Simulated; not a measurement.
# TiRh₃: computed DOS

```yaml
crystal:
  lattice:
    - [3.82200, 0.00000, 0.00000]
    - [0.00000, 3.82200, 0.00000]
    - [0.00000, 0.00000, 3.82200]
  atoms:
    - { symbol: Ti, position: [0.00000, 0.00000, 0.00000] }
    - { symbol: Rh, position: [0.00000, 0.50000, 0.50000] }
    - { symbol: Rh, position: [0.50000, 0.00000, 0.50000] }
    - { symbol: Rh, position: [0.50000, 0.50000, 0.00000] }
```

The geometry is COD entry 1537861, unchecked; take it as a test cell.

Spin polarisation is left out, and whether a magnetic state lies lower isn't shown here.

Method: DFT, PBE, all-electron LAPW, scalar-relativistic.

Sampling and basis: a Γ-centred 9×9×9 k mesh, Fermi–Dirac smearing of 0.08 eV, basis error target 1 meV/atom, no spin polarisation.

States per eV and cell, averaged over 0.6 eV, from -7.6 to 2.4 eV, with energies (bin centres) from the Fermi level; empty bins are left out. The partial columns, the largest 4 alone, are projections on Löwdin-orthogonalised atomic shells (those that the program's projection atoms carry: the occupied ones and, for some elements, an empty d or f shell; other empty shells have no column), summed over atoms of an element. Weights on diffuse s and p shells depend on that basis and aren't pure angular character.

```tsv
E (eV)	total	Rh 4d	Ti 3d	Rh 5s	Ti 4s
-7.4	0.02	0.00	0.00	0.02	0.01
-6.8	0.20	0.00	0.00	0.14	0.04
-6.2	0.38	0.02	0.00	0.25	0.07
-5.6	0.95	0.34	0.01	0.45	0.11
-5.0	4.88	3.42	0.36	0.82	0.20
-4.4	7.91	6.31	0.60	0.63	0.28
-3.8	4.98	4.36	0.35	0.16	0.04
-3.2	5.00	4.37	0.35	0.17	0.04
-2.6	5.57	4.73	0.33	0.35	0.05
-2.0	6.61	5.55	0.69	0.24	0.04
-1.4	6.24	5.03	0.74	0.33	0.03
-0.8	5.47	4.53	0.55	0.18	0.06
-0.2	4.20	2.72	0.82	0.19	0.29
0.4	2.61	2.03	0.33	0.07	0.09
1.0	1.56	1.24	0.22	0.04	0.03
1.6	6.63	1.60	4.65	0.17	0.03
2.2	5.68	1.70	3.56	0.28	0.05
```

Question: Which of the resolved shells contributes most within 0.3 eV of the Fermi level?

Answer: Rh 4d, with 62 % of all states there; Ti 3d follows with 21 %.

Question: Where is the centre of the filled Rh 4d states between -14 eV and the top of the filled states?

Answer: -2.70 eV from the Fermi level.

The run behind this (4 atoms in its input) needed 41 s (wall time) on one thread (processor not recorded). The program was a development build.
